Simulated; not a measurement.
CuO (Tenorite) under changes of volume

One of the cells (10.135 Å³/atom); the others are scaled copies at fixed shape and fractional positions:

```xyz
4
Lattice="2.3418 -1.7113 0.0000 2.3418 1.7113 0.0000 -0.8500 0.0000 5.0579" Properties=species:S:1:pos:R:3 pbc="T T T"
Cu    0.7459   -0.8557    2.5289
Cu    1.1709    0.8557    0.0000
O     1.7043    0.2793    3.7934
O     2.1293   -0.2793    1.2645
```

- Program: an electronic-structure code
- Functional: PBEsol
- Dispersion: D4
- Potentials or basis: built-in PAW
- Cutoff: 420 eV (not typed: the program's choice for these potentials)
- k mesh: 10 × 10 × 5
- Occupations: fermi-dirac, width 0.05 eV
- Spin: no spin polarisation

| volume (Å³/atom) | energy over the lowest point (meV/atom) | pressure (GPa) | largest force (eV/Å) |
| --- | --- | --- | --- |
| 9.527 | 6.09 | 6.9 | 0.155 |
| 9.730 | ? | ? | ? |
| 9.932 | 0.00 | -1.7 | 0.298 |
| 10.135 | 4.47 | -5.3 | 0.361 |
| 10.338 | 13.21 | -8.4 | 0.418 |
| 10.540 | 25.76 | -11.3 | 0.470 |
| 10.743 | 41.67 | -13.8 | 0.518 |

Question: What does the run at 9.730 Å³/atom give?

Answer: Energy over the lowest point 0.33 meV/atom; pressure 2.3 GPa; largest force 0.230 eV/Å.

Worked out: A Birch-Murnaghan fit of order 3 (a polynomial in V^(-2/3)) to the other rows has its minimum at 9.84 Å³/atom with B0 = V·E''(V) = 194 GPa and B' = 4.7 at fixed shape and positions, which overstates the stiffness. It gives 0.33 meV/atom at 9.730 Å³/atom, against the run's 0.33, and -dE/dV = 2.3 GPa, against 2.3.

Energies are extrapolated to zero smearing.

Caveats: the run has no spin polarisation; pairwise dispersion overbinds metals, which lowers pressure and volume; the PAW data sets come from PBE, with cores solved anew for the run's functional, which leaves a small shift of forces and pressure.

Cost: 7 timed runs behind this (PBEsol+D4 single point; inputs of 4 atoms) needed 4.9 to 6.7 s of wall time each (median 5 s), on 2 threads of Arm Neoverse V1. Launch command: `dft run input.yaml --threads 2 --pin off --max-ram 5120MiB --backend cpu --events-out ev --progress --plain --runs-dir out`. The hosts were shared, and the program was a development build.
